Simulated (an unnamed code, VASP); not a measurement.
**Two plane-wave programs on TiO**

The input run.py:

```python
from ase import Atoms
from ase.calculators.vasp import Vasp
from ase.dft.dos import DOS

atoms = Atoms(
    ['Ti', 'Ti', 'Ti', 'O', 'O', 'O'],
    cell=[[4.989087772, 0.0, 0.0], [-2.494543886, 4.3206767523, 0.0], [0.0, 0.0, 2.87331344]],
    scaled_positions=[[0.0, 0.0, 0.0], [0.3333333333, 0.6666666667, 0.5], [0.6666666667, 0.3333333333, 0.5], [0.0, 0.39444076, 0.0], [0.39444076, 0.0, 0.0], [0.60555924, 0.60555924, 0.0]],
    pbc=True,
)
calc = Vasp(
    directory='calc',
    xc='pbe',
    pp='PBE',
    setups='recommended',
    prec='Accurate',
    encut=520,
    ediff=1e-06,
    ismear=0,
    sigma=0.05,
    lreal=False,
    lasph=True,
    nelm=60,
    algo='Fast',
    isif=2,
    lwave=False,
    lcharg=False,
    lmaxmix=4,
    ivdw=13,
    lorbit=11,
    kpts=[6, 6, 9],
    gamma=True,
    nbands=36,
)
atoms.calc = calc

print('energy (eV):', atoms.get_potential_energy())
print('free energy (eV):', atoms.get_potential_energy(force_consistent=True))
print('forces (eV/A):')
print(atoms.get_forces())
print('stress (eV/A^3, Voigt):', atoms.get_stress())
print('Fermi level (eV):', calc.get_fermi_level())
dos = DOS(calc, width=0.05, window=(-10, 10), npts=201)
print('E - E_F (eV), DOS (1/eV)')
for e, g in zip(dos.get_energies(), dos.get_dos()):
    print(f'{e:8.3f} {g:10.4f}')
```

The input input.yaml:

```yaml
crystal:
  lattice:
    - [4.989087772, 0.0, 0.0]
    - [-2.494543886, 4.3206767523, 0.0]
    - [0.0, 0.0, 2.87331344]
  atoms:
    - { symbol: Ti, position: [0.0, 0.0, 0.0] }
    - { symbol: Ti, position: [0.3333333333, 0.6666666667, 0.5] }
    - { symbol: Ti, position: [0.6666666667, 0.3333333333, 0.5] }
    - { symbol: O, position: [0.0, 0.39444076, 0.0] }
    - { symbol: O, position: [0.39444076, 0.0, 0.0] }
    - { symbol: O, position: [0.60555924, 0.60555924, 0.0] }
hamiltonian:
  xc: pbe
  pseudopotentials: { kind: paw }
  dispersion: d4
kpoints:
  mp_grid: { grid: [6, 6, 9] }
scf:
  occupations: { method: gaussian, width: 0.05 }
  n_extra_bands: 15
output:
  forces: true
  stress: true
  eigenvalues: true
  dos: { projected: false, de: 0.05, nscf_kmesh: { grid: [9, 9, 14] } }
  write_density: true
  write_potential: true
  elf: true
  volumetric_format: npy
```

The cell comes from a database or a generator and needn't be the stable form of this composition.

Alike in both runs: task density of states; functional PBE; dispersion D4; k mesh 6 × 6 × 9; occupations gaussian, width 0.05 eV; no spin polarisation.

```csv
,VASP,unnamed code
version,VASP 6.6.1,unnamed code
potentials or method,"VASP PAW PBE potentials, release 64 (Ti_sv, O)",unnamed-code PAW
plane-wave cutoff (eV),520,420
valence electrons in the cell,54,54
```

```tsv
	VASP	unnamed code	unnamed code less VASP
gap on the k mesh at the Fermi level (eV)	none	none	-
pressure (GPa)	-0.9	-1.7	-0.88
largest component of the traceless stress (GPa)	1.10	1.03	-0.062
rms of the force components (eV/Å)	0.010	0.017	+0.0062
dispersion energy (meV/atom)	-239.0	-239.0	-0.07
```

Atom by atom the forces differ by 0.006 eV/Å (rms over components). A gap of «none» marks a metal or a gap that the smearing closes.

Caveats: semilocal functionals often make such compounds metallic where correlation or magnetic order opens a gap, which also shifts bond lengths; pairwise dispersion overbinds metals, which lowers pressure and volume; the pressure holds a Pulay correction of +0.6 GPa for the finite cutoff (unnamed code); the density of states is complete only up to the lowest level of the last band computed (unnamed code).

Time and hardware:

|  | VASP | unnamed code |
| --- | --- | --- |
| wall time | not given | 9.2 s |
| run on | 1 core | 2 threads |
| processor | Intel Xeon Platinum 8175M (Skylake/Cascade Lake) | Arm Neoverse V2 |
| launch command | `python run.py` | `dft run input.yaml --threads 2 --pin off --max-ram 5632MiB --backend cpu --events-out ev --progress --plain --runs-dir out` |

Each time is that of a single run on a host shared with other jobs, which can slow it. A time includes anything else that the run computed. The unnamed code was a development build. These times show the scale of the cost.
